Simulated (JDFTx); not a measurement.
CaP2Ru2:

```
Ru Ca P
1.0
    -2.02330    2.02330    4.96367
     2.02330   -2.02330    4.96367
     2.02330    2.02330   -4.96367
Ru Ca P
2 1 2
Cartesian
  2.0233 0.0000 2.4818
  0.0000 2.0233 2.4818
  0.0000 0.0000 0.0000
  0.0000 0.0000 3.6164
  0.0000 0.0000 6.3109
```

The cell is a database's computed one.

* Program: JDFTx 1.7.0 (patched build)
* Task: relaxation of cell and atoms
* Functional: PBEsol
* Potentials or basis: PseudoDojo-SR-PBEsol-0.4.1-standard
* Cutoff: 1143 eV
* Density cutoff: 9143 eV
* k mesh: 4 × 4 × 4
* Occupations: fermi-dirac, width 0.05 eV
* Spin: no spin polarisation

At the start: pressure -2.6 GPa; volume 16.26 Å³/atom.

**Question.** Where does the relaxation end?

**Answer.** Over 11 steps the energy falls by 8.6 meV/atom and the volume is 15.64 Å³/atom (-3.8 %); space group I4/mmm (No. 139, to 0.05 Å).

Step by step:
| step | energy change (eV) | largest force (eV/Å) | pressure (GPa) | volume (Å³) |
| --- | --- | --- | --- | --- |
| 1 | 0.0000 | 0.1893 | -2.63 | 81.28 |
| 2 | -0.0099 | 0.1910 | -1.93 | 80.74 |
| 3 | -0.0291 | 0.0417 | -0.84 | 79.49 |
| 4 | -0.0375 | 0.1105 | -0.09 | 78.84 |
| 5 | -0.0410 | 0.1238 | -1.06 | 78.59 |
| 6 | -0.0423 | 0.0603 | 0.04 | 78.37 |
| 7 | -0.0426 | 0.0397 | 0.13 | 78.25 |
| 8 | -0.0428 | 0.0103 | -0.17 | 78.29 |
| 9 | -0.0428 | 0.0032 | -0.05 | 78.25 |
| 10 | -0.0428 | 0.0052 | -0.01 | 78.23 |
| 11 | -0.0428 | 0.0052 | 0.03 | 78.20 |

Final structure:
```
Ru Ca P
1.0
    -2.01584    2.01584    4.81116
     2.01584   -2.01584    4.81116
     2.01584    2.01584   -4.81116
Ru Ca P
2 1 2
Cartesian
  2.0158 0.0000 2.4056
  0.0000 2.0158 2.4056
  0.0000 0.0000 0.0000
  0.0000 0.0000 3.5542
  0.0000 0.0000 6.0681
```

Caveat: the k mesh is coarse (spacing up to 0.55 Å⁻¹), so the values aren't converged.

Run time: the PBEsol cell relaxation behind this (5 atoms in its input) took 20 min of wall time on one thread of Intel Xeon Platinum 8488C (Sapphire Rapids). The command was `jdftx -c 1 -i CaP2Ru2.in -o CaP2Ru2.out`. The host was shared with other jobs.
